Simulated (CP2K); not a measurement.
# AlAs (F-43m) in CP2K: convergence with cutoff ry

Aim: find how far cutoff ry must go before the results for AlAs settle, at RPBE. This setting moves, with any that are tied to it; all else stays.

All numbers are computed with CP2K 2026.2; they aren't measurements. Logs are shortened: lines on timing, memory, paths and dates and some standing lists are left out, and cuts for length are marked.

**1. The structure**

The structure is cubic, space group F-43m (No. 216). The conventional cell has a = 5.661 Å, b = 5.661 Å, c = 5.661 Å, α = 90.00°, β = 90.00°, γ = 90.00°. As (site symmetry -43m) is surrounded by 4 Al at 2.45 Å. Al (site symmetry -43m) is surrounded by 4 As at 2.45 Å.

**2. With cutoff ry 90 Ry**

File alas_converge.inp:

```
&GLOBAL
  PROJECT alas_converge
  RUN_TYPE ENERGY_FORCE
  PRINT_LEVEL LOW
&END GLOBAL
&FORCE_EVAL
  METHOD QS
  STRESS_TENSOR ANALYTICAL
  &DFT
    BASIS_SET_FILE_NAME BASIS_MOLOPT_UZH
    POTENTIAL_FILE_NAME POTENTIAL_UZH
    &MGRID
      CUTOFF 90
      REL_CUTOFF 60
      NGRIDS 5
    &END MGRID
    &QS
      METHOD GPW
      EPS_DEFAULT 1.0E-9
    &END QS
    &KPOINTS
      SCHEME MONKHORST-PACK 6 6 6
      GAMMA_CENTERED T
      SYMMETRY T
      SYMMETRY_BACKEND SPGLIB
    &END KPOINTS
    &SCF
      SCF_GUESS ATOMIC
      EPS_SCF 1.0E-6
      MAX_SCF 100
      ADDED_MOS 10
      CHOLESKY OFF
      EPS_EIGVAL 1.0E-7
      &DIAGONALIZATION ON
        ALGORITHM STANDARD
      &END DIAGONALIZATION
      &MIXING ON
        METHOD BROYDEN_MIXING
        ALPHA 0.4
        BETA 1.5
        NBUFFER 8
      &END MIXING
      &SMEAR ON
        METHOD FERMI_DIRAC
        ELECTRONIC_TEMPERATURE 580.23
      &END SMEAR
    &END SCF
    &XC
      &XC_FUNCTIONAL
        &GGA_X_RPBE
        &END GGA_X_RPBE
        &GGA_C_PBE
        &END GGA_C_PBE
      &END XC_FUNCTIONAL
    &END XC
    &PRINT
      &KPOINTS ON
      &END KPOINTS
      &MULLIKEN ON
      &END MULLIKEN
      &MO ON
        ENERGIES T
        OCCUPATION_NUMBERS T
        &EACH
          QS_SCF 0
        &END EACH
        ADD_LAST NUMERIC
      &END MO
    &END PRINT
  &END DFT
  &SUBSYS
    &CELL
      A 4.0027900669 0.0000000000 0.0000000000
      B 2.0013950335 3.4665178840 0.0000000000
      C 2.0013950335 1.1555059613 3.2682644038
      PERIODIC XYZ
    &END CELL
    &COORD
      SCALED
      As  0.7500000000 0.7500000000 0.7500000000
      Al  0.0000000000 0.0000000000 0.0000000000
    &END COORD
    &KIND As
      BASIS_SET TZVP-MOLOPT-PBE-GTH-q5
      POTENTIAL GTH-PBE-q5
    &END KIND
    &KIND Al
      BASIS_SET TZVP-MOLOPT-PBE-GTH-q3
      POTENTIAL GTH-PBE-q3
    &END KIND
    &PRINT
      &ATOMIC_COORDINATES ON
      &END ATOMIC_COORDINATES
      &CELL ON
      &END CELL
    &END PRINT
  &END SUBSYS
  &PRINT
    &FORCES ON
    &END FORCES
    &STRESS_TENSOR ON
    &END STRESS_TENSOR
  &END PRINT
&END FORCE_EVAL
```

Potentials or basis: POTENTIAL_UZH As GTH-PBE-q5, Al GTH-PBE-q3; TZVP-MOLOPT-PBE-GTH basis.

The run is started by

```sh
$ OMP_NUM_THREADS=1 cp2k.psmp -i alas_converge.inp -o alas_converge.out
```

It took 57 s on 1 thread of AMD EPYC (Zen 3), shared host; peak memory 0.22 GiB.

What came out:

- Free energy: -229.2535 eV
- Pressure: 3.3 GPa
- Band gap on the k mesh: 1.57 eV, indirect (least direct gap 2.11 eV)
- Mulliken charges: As -0.46; Al +0.46 e

**3. With cutoff ry 140 Ry**

alas_converge.inp: that of step 2 with these lines changed.

```diff
@@ -12,3 +12,3 @@
     &MGRID
-      CUTOFF 90
+      CUTOFF 140
       REL_CUTOFF 60
```

Potentials or basis: POTENTIAL_UZH As GTH-PBE-q5, Al GTH-PBE-q3; TZVP-MOLOPT-PBE-GTH basis.

The run is started by

```sh
$ OMP_NUM_THREADS=1 cp2k.psmp -i alas_converge.inp -o alas_converge.out
```

Wall time 61 s (1 thread of AMD EPYC (Zen 3), shared host); peak memory 0.23 GiB.

What came out:

| Item | Value |
| --- | --- |
| Free energy | -229.2538 eV |
| Pressure | 3.3 GPa |
| Band gap on the k mesh | 1.57 eV, indirect (least direct gap 2.11 eV) |
| Mulliken charges | As -0.46; Al +0.46 e |

**4. With cutoff ry 190 Ry**

alas_converge.inp: that of step 3 with these lines changed.

```diff
@@ -12,3 +12,3 @@
     &MGRID
-      CUTOFF 140
+      CUTOFF 190
       REL_CUTOFF 60
```

The run is started by

```sh
$ OMP_NUM_THREADS=1 cp2k.psmp -i alas_converge.inp -o alas_converge.out
```

It took 61 s on 1 thread of AMD EPYC (Zen 3), shared host; peak memory 0.25 GiB.

What came out:

| Item | Value |
| --- | --- |
| Free energy | -229.2539 eV |
| Pressure | 3.3 GPa |
| Band gap on the k mesh | 1.57 eV, indirect (least direct gap 2.11 eV) |
| Mulliken charges | As -0.46; Al +0.46 e |

**5. With cutoff ry 250 Ry**

alas_converge.inp: that of step 4 with these lines changed.

```diff
@@ -12,3 +12,3 @@
     &MGRID
-      CUTOFF 190
+      CUTOFF 250
       REL_CUTOFF 60
```

The run is started by

```sh
$ OMP_NUM_THREADS=1 cp2k.psmp -i alas_converge.inp -o alas_converge.out
```

Run time: 55 s. Hardware: 1 thread of AMD EPYC (Zen 3), shared host; peak memory 0.26 GiB.

What came out:

* Free energy: -229.2540 eV
* Pressure: 3.3 GPa
* Band gap on the k mesh: 1.57 eV, indirect (least direct gap 2.11 eV)
* Mulliken charges: As -0.46; Al +0.46 e

**6. With cutoff ry 320 Ry**

alas_converge.inp: that of step 5 with these lines changed.

```diff
@@ -12,3 +12,3 @@
     &MGRID
-      CUTOFF 250
+      CUTOFF 320
       REL_CUTOFF 60
```

Potentials or basis: POTENTIAL_UZH As GTH-PBE-q5, Al GTH-PBE-q3; TZVP-MOLOPT-PBE-GTH basis.

The run is started by

```sh
$ OMP_NUM_THREADS=1 cp2k.psmp -i alas_converge.inp -o alas_converge.out
```

Wall time 50 s (1 thread of AMD EPYC (Zen 3), shared host); peak memory 0.27 GiB.

What came out:

* Free energy: -229.2540 eV
* Pressure: 3.3 GPa
* Band gap on the k mesh: 1.57 eV, indirect (least direct gap 2.11 eV)
* Mulliken charges: As -0.46; Al +0.46 e

**7. With cutoff ry 380 Ry**

alas_converge.inp: that of step 6 with these lines changed.

```diff
@@ -12,3 +12,3 @@
     &MGRID
-      CUTOFF 320
+      CUTOFF 380
       REL_CUTOFF 60
```

The run is started by

```sh
$ OMP_NUM_THREADS=1 cp2k.psmp -i alas_converge.inp -o alas_converge.out
```

Run time: 50 s. Hardware: 1 thread of AMD EPYC (Zen 3), shared host; peak memory 0.29 GiB.

What came out:

```yaml
Free_energy: -229.2540 eV
Pressure: 3.3 GPa
Band_gap_on_the_k_mesh: 1.57 eV, indirect (least direct gap 2.11 eV)
Mulliken_charges: As -0.46; Al +0.46 e
```

**8. With cutoff ry 450 Ry**

alas_converge.inp: that of step 7 with these lines changed.

```diff
@@ -12,3 +12,3 @@
     &MGRID
-      CUTOFF 380
+      CUTOFF 450
       REL_CUTOFF 60
```

The run is started by

```sh
$ OMP_NUM_THREADS=1 cp2k.psmp -i alas_converge.inp -o alas_converge.out
```

Run time: 60 s. Hardware: 1 thread of AMD EPYC (Zen 3), shared host; peak memory 0.31 GiB.

It converged, with:

| Quantity | Value |
| --- | --- |
| Free energy | -229.2540 eV |
| Pressure | 3.3 GPa |
| Band gap on the k mesh | 1.57 eV, indirect (least direct gap 2.11 eV) |
| Mulliken charges | As -0.46; Al +0.46 e |

**9. With cutoff ry 560 Ry**

alas_converge.inp: that of step 8 with these lines changed.

```diff
@@ -12,3 +12,3 @@
     &MGRID
-      CUTOFF 450
+      CUTOFF 560
       REL_CUTOFF 60
```

Potentials or basis: POTENTIAL_UZH As GTH-PBE-q5, Al GTH-PBE-q3; TZVP-MOLOPT-PBE-GTH basis.

The run is started by

```sh
$ OMP_NUM_THREADS=1 cp2k.psmp -i alas_converge.inp -o alas_converge.out
```

It took 63 s on 1 thread of AMD EPYC (Zen 3), shared host; peak memory 0.35 GiB.

Results (log left out):

* Free energy: -229.2540 eV
* Pressure: 3.3 GPa
* Band gap on the k mesh: 1.57 eV, indirect (least direct gap 2.11 eV)
* Mulliken charges: As -0.46; Al +0.46 e

**10. With cutoff ry 720 Ry**

alas_converge.inp: that of step 9 with these lines changed.

```diff
@@ -12,3 +12,3 @@
     &MGRID
-      CUTOFF 560
+      CUTOFF 720
       REL_CUTOFF 60
```

Potentials or basis: POTENTIAL_UZH As GTH-PBE-q5, Al GTH-PBE-q3; TZVP-MOLOPT-PBE-GTH basis.

The run is started by

```sh
$ OMP_NUM_THREADS=1 cp2k.psmp -i alas_converge.inp -o alas_converge.out
```

alas_converge.out:

```text

 CP2K| version string:                                       CP2K version 2026.2
 CP2K| Input file name                                         alas_converge.inp

 GLOBAL| Force Environment number                                              1
 GLOBAL| Basis set file name                                    BASIS_MOLOPT_UZH
 GLOBAL| Potential file name                                       POTENTIAL_UZH
 GLOBAL| MM Potential file name                                     MM_POTENTIAL
 GLOBAL| Coordinate file name                                      __STD_INPUT__
 GLOBAL| Method name                                                        CP2K
 GLOBAL| Project name                                              alas_converge
 GLOBAL| Run type                                                   ENERGY_FORCE
 GLOBAL| FFT library                                                       FFTW3
 GLOBAL| Diagonalization library                                       ScaLAPACK
 GLOBAL| Cholesky decomposition library                                ScaLAPACK
 GLOBAL| DGEMM library                                                      BLAS
 GLOBAL| Direct generalized diagonalization requested                          F
 GLOBAL| Matrix multiplication library                                 ScaLAPACK
 GLOBAL| Global print level                                                  LOW
 GLOBAL| Total number of message passing processes                             1
 GLOBAL| Number of threads for this process                                    1
 GLOBAL| CPU model name                                                 AMD EPYC

 CELL| Volume [angstrom^3]:                                            45.349598
 CELL| Vector a [angstrom]:       4.003     0.000     0.000   |a| =     4.002790
 CELL| Vector b [angstrom]:       2.001     3.467     0.000   |b| =     4.002790
 CELL| Vector c [angstrom]:       2.001     1.156     3.268   |c| =     4.002790
 CELL| Angle (b,c), alpha [degree]:                                    60.000000
 CELL| Angle (a,c), beta  [degree]:                                    60.000000
 CELL| Angle (a,b), gamma [degree]:                                    60.000000
 CELL| Numerically orthorhombic:                                              NO
[... 416 lines left out ...]
 MO|      4               0.140355               3.819261               2.000000
 MO|      5               0.217970               5.931260               0.000000
 MO|      6               0.300289               8.171274               0.000000
 MO|      7               0.300289               8.171287               0.000000
 MO|      8               0.300290               8.171298               0.000000
 MO|      9               0.495305              13.477933               0.000000
 MO|     10               0.495305              13.477936               0.000000
 MO|     11               0.521689              14.195890               0.000000
 MO|     12               0.736174              20.032310               0.000000
 MO|     13               0.736175              20.032336               0.000000
 MO|     14               0.736181              20.032499               0.000000
 MO| Sum:                                                               7.999999
 MO| E(Fermi):            0.169185 a.u.          4.603765 eV

 [... the levels of further k-points ...]

 !-----------------------------------------------------------------------------!
                     Mulliken Population Analysis

 #  Atom  Element  Kind  Atomic population                           Net charge
       1     As       1          5.459101                             -0.459101
       2     Al       2          2.540899                              0.459101
 # Total charge                              8.000000                  0.000000

 !-----------------------------------------------------------------------------!

 ENERGY| Total FORCE_EVAL ( QS ) energy [hartree]             -8.424928518573600

 FORCES| Atomic forces [hartree/bohr]
 FORCES|   Atom     x               y               z               |f|
 FORCES|      1 -5.16298254E-09 -1.95891696E-08 -3.04709641E-08   3.65905946E-08
 FORCES|      2  5.17558194E-09  1.96107524E-08  3.05147347E-08   3.66403779E-08
 FORCES| Sum     1.25993987E-11  2.15827856E-11  4.37705530E-11
 FORCES| Total atomic force                                       5.04026070E-11

 STRESS| Analytical stress tensor [bar]
 STRESS|                        x                   y                   z
 STRESS|      x        3.25774416596E+04  -6.25607425504E-03  -1.51433008670E-02
 STRESS|      y       -6.25607425504E-03   3.25774974731E+04   7.98682322378E-02
 STRESS|      z       -1.51433008670E-02   7.98682322378E-02   3.25769756102E+04
 STRESS| 1/3 Trace                                             3.25773049143E+04
 STRESS| Determinant                                           3.45736680711E+13

 STRESS| Eigenvectors and eigenvalues of the analytical stress tensor [bar]
 STRESS|                        1                   2                   3
 STRESS| Eigenvalues   3.25769632476E+04   3.25774410345E+04   3.25775104607E+04
 STRESS|      x           0.029365145930      0.992068516770     -0.122220072978
 STRESS|      y          -0.147459438279      0.125234500205      0.981107554767
 STRESS|      z           0.988632086404     -0.010787863211      0.149967395591
```

Run time: 69 s. Hardware: 1 thread of AMD EPYC (Zen 3), shared host; peak memory 0.45 GiB.

What came out:

```
Free energy            : -229.2540 eV
Pressure               : 3.3 GPa
Band gap on the k mesh : 1.57 eV, indirect (least direct gap 2.11 eV)
Mulliken charges       : As -0.46; Al +0.46 e
```

**11. The series at a glance**

| cutoff ry | energy less the tightest run, at zero smearing (meV/atom) | SCF cycles | CPU time (s) | peak memory (GiB) |
| --- | --- | --- | --- | --- |
| 90 Ry | 0.25 | 15 | 52 | 0.22 |
| 140 Ry | 0.07 | 15 | 54 | 0.23 |
| 190 Ry | 0.01 | 15 | 57 | 0.25 |
| 250 Ry | 0.00 | 15 | 53 | 0.26 |
| 320 Ry | 0.00 | 15 | 48 | 0.27 |
| 380 Ry | 0.00 | 15 | 49 | 0.29 |
| 450 Ry | 0.00 | 15 | 56 | 0.31 |
| 560 Ry | 0.00 | 15 | 61 | 0.35 |
| 720 Ry | 0.00 | 15 | 68 | 0.45 |

Against the tightest run, the energy stays within 1 meV/atom from 90 Ry on. The tightest run that finished is the yardstick and may itself not be fully converged.

Caveats: the potentials were made for another functional, which shifts forces and pressure; the basis of atomic orbitals isn't converged, which shifts pressures, moduli and gaps.
